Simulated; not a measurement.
ScAg: the change of pressure and energy less free atoms with volume per atom

All results are calculated. Periodic Kohn-Sham DFT of a crystal at fixed atoms; pressure and stress are positive in compression; the energy is the free energy less that of spherical unpolarised free atoms; site moments are those in the method's own spheres, positive along +z.

Cell of the first row (space group Pm-3m, No. 221):
```
CELL_PARAMETERS angstrom
3.34230 0.00000 0.00000
0.00000 3.34230 0.00000
0.00000 0.00000 3.34230
ATOMIC_POSITIONS crystal
Sc 0.50000 0.50000 0.50000
Ag 0.00000 0.00000 0.00000
```

Settings of every row: method all-electron LAPW; functional PBEsol; relativity scalar; k mesh 10x10x10; filling fermi-dirac; smearing width 0.05 eV; basis error target 0.5 meV/atom; nucleus gaussian.

Atom start moment: 0 on all atoms.

| row | volume per atom (Å³) | pressure (GPa) | energy less free atoms (eV/atom) |
| --- | --- | --- | --- |
| 1 | 18.669 | 3.682 | -4.4082 |
| 2 | 19.066 | 1.509 | -4.4146 |
| 3 | 19.464 | -0.433 | -4.4159 |
| 4 | 19.662 | -1.325 | -4.4148 |
| 5 | 19.861 | ? | ? |
| 6 | 20.059 | -2.964 | -4.4094 |
| 7 | 20.258 | -3.716 | -4.4053 |
| 8 | 20.655 | -5.096 | -4.3943 |
| 9 | 21.052 | -6.325 | -4.3801 |

Question: what pressure and energy less free atoms should row 5 give?

Worked fit of pressure. Take u = (V_r/V)^(2/3) − 1 with V_r = 19.861 Å³ an atom, which is twice the finite (Eulerian) strain; such expansions in the strain, on which the Birch-Murnaghan equation of state is built, carry the rest volume and the bulk modulus. The shown rows have u = 0.04213, 0.02761, 0.01355, 0.00674, -0.00659, -0.01311, -0.02579, -0.03808. Least squares give pressure = −2.169 + 122.873 × u + 369.73 × u² + 237 × u³ GPa; a parabola predicts inner rows, each left out in turn, worse (root mean square 0.0042 against 0.0022 GPa). The rows lie off it by 0.000, -0.001, 0.003, -0.001, -0.001, 0.001, 0.000, 0.000. The pressure vanishes at u = 0.0168, or V = 19.37 Å³ an atom, and there the bulk modulus at fixed shape and fractions is B = −V dP/dV = (2/3)(1 + u) dP/du = 91.8 GPa. The withheld row has u = 0, so the fit gives −2.169 + 122.873 × (0) + 369.73 × (0)² + 237 × (0)³ = -2.169 GPa.

The calculation gave -2.168 GPa. The fit lies 0.001 GPa (0.01 % of the column's range) below it, one unit of the last digit.

Worked fit of energy less free atoms. Take u = (V_r/V)^(2/3) − 1 with V_r = 19.861 Å³ an atom, which is twice the finite (Eulerian) strain; such expansions in the strain, on which the Birch-Murnaghan equation of state is built, carry the rest volume and the bulk modulus. The shown rows have u = 0.04213, 0.02761, 0.01355, 0.00674, -0.00659, -0.01311, -0.02579, -0.03808. Least squares give energy less free atoms = −4.41261 − 0.4043 × u + 11.938 × u² + 3.5 × u³ eV/atom; a parabola predicts inner rows, each left out in turn, worse (root mean square 6.2e-05 against 2.8e-05 eV/atom). All shown rows lie on it to the printed digit. Its lowest point lies at u = 0.0168, or V = 19.37 Å³ an atom, and the curvature there gives the bulk modulus at fixed shape and fractions, B = (4/9)(1 + u)² E″(u)/V = 92.1 GPa. The withheld row has u = 0, so the fit gives −4.41261 − 0.4043 × (0) + 11.938 × (0)² + 3.5 × (0)³ = -4.4126 eV/atom.

The calculation gave -4.4126 eV/atom. The fit meets it to the printed digit.

Timing: 9 timed runs behind this (inputs of 2 atoms) took 9.9 to 15 s of wall time each (median 14 s), on one thread of Arm Neoverse V1 or Intel Xeon 6975P-C (Granite Rapids). Launch command: `dft run input.yaml --threads 1 --pin off --max-ram 3072MiB --backend cpu --events-out ev --progress --plain --runs-dir out`. The hosts were shared, and the program was a development build.
